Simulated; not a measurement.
# MgBr2: tuning ndim

Aim: find the choice of ndim that runs MgBr2 fastest, at PBE. This setting moves, with any that are tied to it; all else stays.

All numbers are computed with an electronic-structure code; they aren't measurements. Logs are shortened: lines on timing, memory, paths and dates and some standing lists are left out, and cuts for length are marked.

## (1) Starting point

The cell holds a slab with vacuum, 6 atoms: a = 3.810 Å, b = 3.810 Å, c = 24.390 Å, α = 90.00°, β = 90.00°, γ = 120.00°.

## (2) With ndim 1

The input, input.yaml:

```yaml
crystal:
  lattice:
    - [3.8100013907, 0.0, 0.0]
    - [-1.9050006954, 3.2995579928, 0.0]
    - [0.0, 0.0, 24.39]
  atoms:
    - { symbol: Br, position: [0.6666666667, 0.3333333334, 0.307503075] }
    - { symbol: Mg, position: [0.0, 0.0, 0.3716687167] }
    - { symbol: Br, position: [0.3333333333, 0.6666666666, 0.4358343583] }
    - { symbol: Br, position: [0.6666666667, 0.3333333334, 0.5641656417] }
    - { symbol: Mg, position: [0.0, 0.0, 0.6283312833] }
    - { symbol: Br, position: [0.3333333333, 0.6666666666, 0.692496925] }
hamiltonian:
  xc: pbe
  pseudopotentials: { kind: nc, accuracy: standard }
kpoints:
  mp_grid: { grid: [6, 6, 1] }
scf:
  occupations: { method: gaussian, width: 0.05 }
  mixing: { ndim: 1 }
output:
  forces: true
  eigenvalues: true
```

Potentials or basis: PseudoDojo standard (PBE files).

Run with:

```console
dft run input.yaml --threads 32 --pin off --max-ram 65536MiB --backend cpu --events-out ev --progress --plain --runs-dir out
```

Output:

```text
Warning: RAYON_NUM_THREADS=56 ignored (pool sized by the plan → 32); use --threads N
Engine: dft, aarch64-unknown-linux-gnu
Pseudopotentials: kind: nc
Pseudopotential: Br, nc, valence charge 7, recommended cutoff 625.861884 eV (normal), Br.nc.paw (PseudoDojo's, or run here from an input of PseudoDojo's; its table is named by hamiltonian.pseudopotentials.accuracy)
Pseudopotential: Mg, nc, valence charge 10, recommended cutoff 1142.878222 eV (normal), Mg.nc.paw (PseudoDojo's, or run here from an input of PseudoDojo's; its table is named by hamiltonian.pseudopotentials.accuracy)
Functional definition: PBE
  parameter kappa = 0.804
  parameter beta = 0.06672455060314922
  exchange = pbe_x(kappa = kappa, mu = beta*pi^2/3)
  correlation = pbe_c(beta = beta)
Crystal: 6 atoms, lattice volume = 306.615 Å³
Basis set: ecut = 1142.878222 eV, 26979 PW (Γ), exchange–correlation on 90×90×540 points (8 copies of the dense FFT grid, shifted against one another)
Bands: 30, of which v1, the nominal top of the filled ones, is band 24 counted from 1 (23 counted from 0)
Symmetry: 12 space group operations
Space group: P-3m1 (ITA 164), of the structure as read, at distance tolerance 6.7e-5 Å
k-points: 7 of 36
Non-local potential: Br, projectors of the file, l = 0: 2, l = 1: 2, l = 2: 2
Non-local potential: Mg, projectors of the file, l = 0: 2, l = 1: 2
Initial density: superposition of atomic densities (neutral atoms: chi_scale 0, normalization atom)
Initial wavefunctions: pseudopotential atomic-orbital guess
Functional: x = pbe(κ = 0.804, μ = 0.2195149727645171), c = pbe(β = 0.06672455060314922)
SCF iter   1: F=—  HF=-4954.421987 eV  |F-HF|=—  |Δ(HF+E_count)|=         —  Δρ=1.76e-2  dr2=1.66e0  ethr=3.10e-3  ⟨swp⟩=12.4  Hψ=1297  notcnv=0
preconditioner: auto → Resta (q_TF=auto, 2.003 Å⁻¹)  ε∞=2.1  [insulator: Δε(μ)=4.838 eV  Ē_g=11.560 eV  σ=0.050 eV  W_gap=1.00  n_scr=44 (ndim 1)  ℏωp=12.0 eV  f_vac=0.475  D(μ)=0.00/eV (n_scr^D=0)  ε∞_Penn≈2.1  vacuum switching on, ρ_ref=9.7e-3 e/Å³]
SCF iter   2: F=—  HF=-4953.978278 eV  |F-HF|=—  |Δ(HF+E_count)|=   4.44e-1  Δρ=8.10e-3  dr2=2.35e-1  ethr=3.10e-3  ⟨swp⟩=3.3  Hψ=384  notcnv=0  defer=11
SCF iter   3: F=—  HF=-4953.950577 eV  |F-HF|=—  |Δ(HF+E_count)|=   2.77e-2  Δρ=4.57e-3  dr2=5.76e-2  ethr=4.91e-4  ⟨swp⟩=2.9  Hψ=319  notcnv=0  defer=6
automatic band count: iteration 3 solves 29 bands in place of 30: the levels show a gap, and the empty bands left out lie too high to hold charge; the band table lists the bands solved (type scf.n_extra_bands for more)
SCF iter   4: F=—  HF=-4953.950774 eV  |F-HF|=—  |Δ(HF+E_count)|=   1.97e-4  Δρ=2.67e-3  dr2=1.74e-2  ethr=1.20e-4  ⟨swp⟩=2.0  Hψ=216  notcnv=0  defer=6
SCF iter   5: F=—  HF=-4953.952156 eV  |F-HF|=—  |Δ(HF+E_count)|=   1.38e-3  Δρ=1.53e-3  dr2=5.46e-3  ethr=3.63e-5  ⟨swp⟩=1.0  Hψ=197  notcnv=0  defer=6
SCF iter   6: F=—  HF=-4953.952983 eV  |F-HF|=—  |Δ(HF+E_count)|=   8.27e-4  Δρ=8.89e-4  dr2=1.74e-3  ethr=1.14e-5  ⟨swp⟩=1.0  Hψ=197  notcnv=0  defer=6
SCF iter   7: F=—  HF=-4953.953360 eV  |F-HF|=—  |Δ(HF+E_count)|=   3.77e-4  Δρ=5.08e-4  dr2=5.63e-4  ethr=3.62e-6  ⟨swp⟩=1.0  Hψ=197  notcnv=0  defer=6
SCF iter   8: F=—  HF=-4953.953510 eV  |F-HF|=—  |Δ(HF+E_count)|=   1.50e-4  Δρ=2.94e-4  dr2=1.85e-4  ethr=1.17e-6  ⟨swp⟩=1.0  Hψ=197  notcnv=0  defer=6
SCF iter   9: F=—  HF=-4953.953578 eV  |F-HF|=—  |Δ(HF+E_count)|=   6.82e-5  Δρ=1.69e-4  dr2=6.11e-5  ethr=3.85e-7  ⟨swp⟩=1.4  Hψ=232  notcnv=0  defer=6
SCF iter  10: F=—  HF=-4953.953438 eV  |F-HF|=—  |Δ(HF+E_count)|=   1.40e-4  Δρ=9.80e-5  dr2=2.05e-5  ethr=1.27e-7  ⟨swp⟩=1.3  Hψ=217  notcnv=0  defer=6
SCF iter  11: F=—  HF=-4953.953448 eV  |F-HF|=—  |Δ(HF+E_count)|=   9.55e-6  Δρ=5.68e-5  dr2=6.92e-6  ethr=4.26e-8  ⟨swp⟩=1.9  Hψ=237  notcnv=0  defer=6
SCF iter  12: F=—  HF=-4953.953451 eV  |F-HF|=—  |Δ(HF+E_count)|=   3.67e-6  Δρ=3.30e-5  dr2=2.36e-6  ethr=1.44e-8  ⟨swp⟩=1.1  Hψ=198  notcnv=0  defer=6
SCF iter  13: F=—  HF=-4953.953453 eV  |F-HF|=—  |Δ(HF+E_count)|=   1.40e-6  Δρ=1.93e-5  dr2=8.09e-7  ethr=4.91e-9  ⟨swp⟩=1.7  Hψ=241  notcnv=0  defer=6
SCF iter  14: F=—  HF=-4953.953453 eV  |F-HF|=—  |Δ(HF+E_count)|=   5.36e-7  Δρ=1.13e-5  dr2=2.80e-7  ethr=1.69e-9  ⟨swp⟩=1.6  Hψ=217  notcnv=0  defer=6
SCF iter  15: F=-4953.953454 eV  HF=-4953.953453 eV  |F-HF|=1.10e-7  |Δ(HF+E_count)|=   2.05e-7  Δρ=6.68e-6  dr2=9.79e-8  ethr=2.08e-10  ⟨swp⟩=13.6  Hψ=917  notcnv=0
SCF 1 converged in 15 iterations: F = -4953.953454 eV  dr2 = 9.79e-8
SCF converged after 15 iterations
Free energy (F): -4953.953454 eV
Harris-Foulkes:  -4953.953453 eV  (|F-HF|=1.10e-7)
Internal energy: -4953.953454 eV  (E = F + TS)
E sigma→0 (E₀):  -4953.953454 eV
Fermi energy:    0.161766 eV
--- Per-component energies (eV) ---
  E_band       = -1032.528473
  E_kinetic    = 2324.775058
  E_local      = -22860.791684  (includes V_loc(G=0)·N_el)
  E_nonlocal   = -745.472629
  E_hartree    = 10605.391270
  E_xc         = -998.069684
  E_vxc        = -961.821215  (∫ρ·V_xc dr)
  E_ewald      = 6720.214216
  E_smearing   = -0.000000  (= −TS)
  E_closure    = -0.000000  (closes the sum)
  Σ components = -4953.953454   (vs F -4953.953454, Δ=0.00e0)
--- Forces (eV/Å), atoms counted from 1 ---
  atom   1  Br     0.00000000    -0.00000000     0.18300151
  atom   2  Mg    -0.00000000     0.00000000    -0.01760783
  atom   3  Br    -0.00000000     0.00000000    -0.34241498
  atom   4  Br     0.00000000    -0.00000000     0.34241498
  atom   5  Mg     0.00000000    -0.00000000     0.01760783
  atom   6  Br    -0.00000000     0.00000000    -0.18300151
  max |Σ_I F_I| component: 3.69e-17 eV/Å
--- Band table (eV; the first three rows and the last of 7) ---
  k-point 0: bands = ["-76.5075", "-76.5075", "-43.2572", "-43.2572", "-43.2572", "-43.2572", "-43.2526", "-43.2526", "-15.8017", "-15.7044", "-15.3518", "-15.2488", "-5.3448", "-4.8993", "-3.1292", "-2.4322", "-2.4322", "-2.4032", "-2.3699", "-2.3699", "-2.1513", "-2.1513", "-2.0982", "-2.0982", "2.4213", "3.0186", "3.9375", "4.0029", "4.8700"]
  k-point 1: bands = ["-76.5075", "-76.5075", "-43.2579", "-43.2579", "-43.2573", "-43.2573", "-43.2525", "-43.2525", "-15.6738", "-15.5844", "-15.2727", "-15.1815", "-5.1676", "-4.8448", "-3.5079", "-3.2929", "-2.9989", "-2.8691", "-2.7070", "-2.6760", "-2.5930", "-2.3322", "-2.2686", "-2.1861", "3.3366", "3.6657", "4.7382", "4.8200", "5.2188"]
  k-point 2: bands = ["-76.5074", "-76.5074", "-43.2595", "-43.2595", "-43.2577", "-43.2577", "-43.2522", "-43.2522", "-15.3794", "-15.3145", "-15.1168", "-15.0595", "-5.1531", "-4.9976", "-4.6864", "-4.4141", "-3.8011", "-3.3971", "-3.0592", "-2.9549", "-2.7676", "-2.5548", "-2.5205", "-2.4047", "3.5063", "3.7942", "4.4215", "4.6997", "5.3943"]
  k-point 6: bands = ["-76.5074", "-76.5074", "-43.2593", "-43.2593", "-43.2593", "-43.2593", "-43.2521", "-43.2521", "-15.0609", "-15.0609", "-15.0357", "-15.0357", "-5.0427", "-4.9155", "-4.6013", "-4.6013", "-4.3669", "-4.3669", "-4.0324", "-3.8472", "-3.0642", "-3.0642", "-2.7162", "-2.7162", "3.7849", "4.2252", "5.3894", "5.3894", "6.0058"]
```

Wall time 1.9 s (32 threads of Arm Neoverse N1, host not shared); peak memory 2 GiB.

Results:

| Property | Result |
| --- | --- |
| Free energy | -4953.9535 eV |
| Largest force | 0.342 eV/Å |
| Band gap on the k mesh | 4.52 eV, direct |

## (3) With ndim 2

Changes to input.yaml since step 2:

```diff
@@ -19,3 +19,3 @@
   occupations: { method: gaussian, width: 0.05 }
-  mixing: { ndim: 1 }
+  mixing: { ndim: 2 }
 output:
```

Potentials or basis: PseudoDojo standard (PBE files).

Run with:

```console
dft run input.yaml --threads 32 --pin off --max-ram 65536MiB --backend cpu --events-out ev --progress --plain --runs-dir out
```

Run time: 1.6 s. Hardware: 32 threads of Arm Neoverse N1, host not shared; peak memory 2 GiB.

It converged, with:

| Item | Value |
| --- | --- |
| Free energy | -4953.9535 eV |
| Largest force | 0.342 eV/Å |
| Band gap on the k mesh | 4.52 eV, direct |

## (4) With ndim 4

Changes to input.yaml since step 3:

```diff
@@ -19,3 +19,3 @@
   occupations: { method: gaussian, width: 0.05 }
-  mixing: { ndim: 2 }
+  mixing: { ndim: 4 }
 output:
```

Run with:

```console
dft run input.yaml --threads 32 --pin off --max-ram 65536MiB --backend cpu --events-out ev --progress --plain --runs-dir out
```

Wall time 1.6 s (32 threads of Arm Neoverse N1, host not shared); peak memory 2 GiB.

Results (log left out):

| Property | Result |
| --- | --- |
| Free energy | -4953.9535 eV |
| Largest force | 0.342 eV/Å |
| Band gap on the k mesh | 4.52 eV, direct |

## (5) With ndim 8

Changes to input.yaml since step 4:

```diff
@@ -19,3 +19,3 @@
   occupations: { method: gaussian, width: 0.05 }
-  mixing: { ndim: 4 }
+  mixing: { ndim: 8 }
 output:
```

Run with:

```console
dft run input.yaml --threads 32 --pin off --max-ram 65536MiB --backend cpu --events-out ev --progress --plain --runs-dir out
```

It took 1.5 s on 32 threads of Arm Neoverse N1, host not shared; peak memory 2.1 GiB.

The run converged. Its results:

```
Free energy            : -4953.9535 eV
Largest force          : 0.342 eV/Å
Band gap on the k mesh : 4.52 eV, direct
```

## (6) With ndim 12

Changes to input.yaml since step 5:

```diff
@@ -19,3 +19,3 @@
   occupations: { method: gaussian, width: 0.05 }
-  mixing: { ndim: 8 }
+  mixing: { ndim: 12 }
 output:
```

Potentials or basis: PseudoDojo standard (PBE files).

Run with:

```console
dft run input.yaml --threads 32 --pin off --max-ram 65536MiB --backend cpu --events-out ev --progress --plain --runs-dir out
```

Run time: 1.5 s. Hardware: 32 threads of Arm Neoverse N1, host not shared; peak memory 2.1 GiB.

Results (log left out):

```yaml
Free_energy: -4953.9535 eV
Largest_force: 0.342 eV/Å
Band_gap_on_the_k_mesh: 4.52 eV, direct
```

## (7) With ndim 20

Changes to input.yaml since step 6:

```diff
@@ -19,3 +19,3 @@
   occupations: { method: gaussian, width: 0.05 }
-  mixing: { ndim: 12 }
+  mixing: { ndim: 20 }
 output:
```

Run with:

```console
dft run input.yaml --threads 32 --pin off --max-ram 65536MiB --backend cpu --events-out ev --progress --plain --runs-dir out
```

It took 1.5 s on 32 threads of Arm Neoverse N1, host not shared; peak memory 2 GiB.

The run converged. Its results:

```yaml
Free_energy: -4953.9535 eV
Largest_force: 0.342 eV/Å
Band_gap_on_the_k_mesh: 4.52 eV, direct
```

## (8) Result

```tsv
ndim	energy less the last converged row (meV/atom)	SCF cycles	wall time (s)	peak memory (GiB)
1	0.00	15	1.9	2
2	0.00	10	1.6	2
4	0.00	9	1.6	2
8	0.00	8	1.5	2.1
12	0.00	8	1.5	2.1
20	0.00	8	1.5	2
```

Fastest here: 8 (1.5 s), level within noise with 2, 4, 12, 20; slowest of those that converged: 1 (1.9 s). These are single runs, one after another on one machine, so differences under about a fifth mean little.

Caveats: the cell's inner coordinates are idealised or old, which leaves forces on the atoms.
